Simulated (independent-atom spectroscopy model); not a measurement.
Electron backscattering and penetration of Eu₄Bi₂O

Material: Eu₄Bi₂O, density 8.291 g/cm³ (from a DFT-relaxed cell). Simulated by single-scattering Monte Carlo in a thick homogeneous target (6000 tracks per energy, so values carry statistical noise): Dirac partial-wave elastic cross sections of free atoms and continuous slowing down by the Joy-Luo formula, without straggling or secondary electrons. Tracks are followed down to 3 % of the beam energy or 100 eV, whichever is larger.

Input settings:

```yaml
task: "sem"
elements: ["Eu", "Bi", "O"]
counts: [4, 2, 1]
density: 8.291   # g/cm^3
beam_energy: [3, 20, 30]   # keV
tilt: 30   # deg
```

Beam tilt 30° from the normal.

```tsv
beam (keV)	backscatter coefficient	mean exit energy / beam energy	depth holding 99 % of tracks (nm)	median deposition depth (nm)	radius holding 90 % of exits (nm)
3	0.47	0.74	73	19	34
20	0.49	0.78	1200	330	600
30	0.50	0.79	2200	620	1200
```

Run: 1.8 s of CPU time on 1 thread of Intel(R) Xeon(R) Processor @ 2.60GHz (shared host), peak memory 0.87 GiB.
